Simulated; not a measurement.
Crystal: GdZn.

```
Gd Zn
1.0
     3.61800    0.00000    0.00000
     0.00000    3.61800    0.00000
     0.00000    0.00000    3.61800
Gd Zn
1 1
Cartesian
  0.0000 0.0000 0.0000
  1.8090 1.8090 1.8090
```

- Program: an electronic-structure code
- Task: single point
- Functional: PBE
- Potentials or basis: built-in PAW
- Cutoff: 420 eV (not typed: the program's choice for these potentials)
- k mesh: 7 × 7 × 7
- Occupations: fermi-dirac, width 0.05 eV
- Spin: collinear spin, ferromagnetic start
- Starting moments: [7.0, 0.0] μB

On this cell: pressure -0.5 GPa; largest force zero by symmetry; net moment 7.44 μB per cell; site moments Gd +7.12; Zn +0.02 μB; band gap on the k mesh none (metal or under the smearing width).

The same run follows on a disturbed copy (atoms moved at random, drawn with an rms of 0.05 Å):

```
Gd Zn
1.0
     3.61800    0.00000    0.00000
     0.00000    3.61800    0.00000
     0.00000    0.00000    3.61800
Gd Zn
1 1
Direct
  0.00668 0.00107 0.01219
  0.50884 0.49561 0.49543
```

Task: What does the disturbed cell give?

Result: The energy (extrapolated to zero smearing) moves by +2.7 meV/atom; pressure -0.5 GPa; largest force 0.170 eV/Å; net moment 7.44 μB per cell; site moments Gd +7.11; Zn +0.02 μB; band gap on the k mesh none (metal or under the smearing width).

Forces in eV/Å, atoms in the order of the input:
```
Gd   0.021 -0.053 -0.160
Zn  -0.021  0.053  0.160
```

Caveats: spin-orbit coupling is left out, which moves the levels of the heavy elements; without U or exact exchange the f levels are misplaced, which can close gaps and shift moments and volumes.

Time and hardware: of two timed runs behind this (PBE single point; inputs of 2 atoms), the shorter needed 3 s of wall time and the longer 36 s, on 2 threads of Arm Neoverse V1. Launch command: `dft run input.yaml --threads 2 --pin off --max-ram 5120MiB --backend cpu --events-out ev --progress --plain --runs-dir out`. The hosts were shared, so the times are rough. The program was a development build.
